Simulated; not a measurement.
Runs of the program on SiO2. Symmetry: P3_121, No. 152, trigonal system. The conventional cell has a = 4.915 Å, b = 4.915 Å, c = 5.431 Å, α = 90.00°, β = 90.00°, γ = 120.00°. Si (site symmetry 2) is surrounded by 4 O at 1.61 to 1.62 Å. O (site symmetry 1) is surrounded by 2 Si at 1.61 to 1.62 Å. The cell comes from a database or a generator and needn't be the stable form of this composition.

```tsv
task	level	cell	k mesh	cutoff (eV)	points for each segment of the path	gap on the mesh (eV)	pressure (GPa)	relaxed volume (Å³/atom)	largest force (eV/Å)
relaxation of cell and atoms	r2SCAN+D3(BJ)	relaxed	6 × 6 × 5	500	-	6.68	0.0	(b)	-
single point	PBE	as given	5 × 5 × 4	420	-	5.96	5.5	-	0.28
band structure	PBE	as given	6 × 6 × 5	420	10	5.95	5.5	-	0.28
relaxation of cell and atoms	RPBE	relaxed	6 × 6 × 5	420	-	5.71	0.0	13.96	0.01
single point	PBE	as given	6 × 6 × 5	350	-	5.93	(a)	-	0.28
```

Alike in all rows: potentials or basis built-in PAW; no spin polarisation; smearing fermi-dirac 0.05 eV.

**Question.** Fill in the values left out.

**Answer.** (a) 5.4; (b) 12.33.

Caveats: odd divisions of the mesh miss points on the zone boundary, where band edges often lie, so the gap on the mesh can be too wide (some runs); the plane-wave basis is chosen anew once the cell has moved, so the energies of steps on either side of that aren't comparable (some runs); the PAW data sets come from PBE, with cores solved anew for the run's functional, which leaves a small shift of forces and pressure (some runs); the dispersion damping was fitted for another functional or another form of the correction (some runs); the pressure holds a Pulay correction of +6.4 GPa for the finite cutoff (some runs); the cutoff lies under the one recommended for these potentials (some runs).

A k mesh can miss the band edges.

Wall time of the runs with 9 atoms in the input: PBE single point (2 runs), 1.8 to 2.2 s each; PBE band structure, 18 s; RPBE cell relaxation, 34 s; r2SCAN+D3(BJ) cell relaxation, 42 s. They ran on 4 threads of Arm Neoverse V1. Launch command: `dft run input.yaml --threads 4 --pin off --max-ram 11264MiB --backend cpu --events-out ev --progress --plain --runs-dir out`. This isn't a like-for-like benchmark. The hosts were shared, and the program was a development build.
